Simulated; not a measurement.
A plane-wave DFT run (scalar-relativistic PAW potentials unless the input names others): input and command.

```yaml
crystal:
  lattice:
    - [3.8866154608, 0.0, 0.0]
    - [0.0, 3.8866154608, 0.0]
    - [0.0, 0.0, 3.8866154608]
  atoms:
    - { symbol: Li, position: [0.0, 0.4703395689, 0.5] }
    - { symbol: Li, position: [0.5, 0.0152898152, 0.5] }
    - { symbol: Li, position: [0.5, 0.4703395689, 0.0] }
    - { symbol: Cl, position: [0.0, -0.0058950328, 0.0] }
    - { symbol: O, position: [0.5, 0.5321616587, 0.5] }
basis:
  ecutwfc: 420
kpoints:
  mp_grid: { grid: [6, 6, 6] }
hamiltonian:
  xc: pbe
  pseudopotentials: { kind: nc }
scf:
  occupations: { method: gaussian, width: 0.05 }
  max_iter: 75
output:
  forces: true
  eigenvalues: true
  stress: true
magnetization:
  spin_polarized: true
  spin_orbit: true
```

```bash
dft run input.yaml --threads 2 --pin off --max-ram 5120MiB --backend cpu --events-out ev --progress --plain --runs-dir out
```

**Question.** Will this input run?

**Answer.** The program refuses it, because of spin-orbit coupling on scalar files and without noncollinear: true (magnetization: not typed → {"spin_polarized": true, "spin_orbit": true}; hamiltonian.pseudopotentials: not typed → {"kind": "nc"}). Without those keys it is accepted.

Abridged log:
```
Error: 2 input errors — fix all and re-run
  1. inconsistent input (magnetization.spin_orbit, magnetization.noncollinear): true requires noncollinear: true — spin–orbit coupling acts on 2-spinor wavefunctions; set both flags
  2. inconsistent input (magnetization.spin_orbit, hamiltonian.pseudopotentials.kind): true requires a fully-relativistic hamiltonian.pseudopotentials.kind (nc_fr or paw_fr), or kind: all_electron without datasets and paw, which then solves Dirac's equation on LAPW. paw_fr resolves this project's PAW files (source: dft) by j as it reads them
```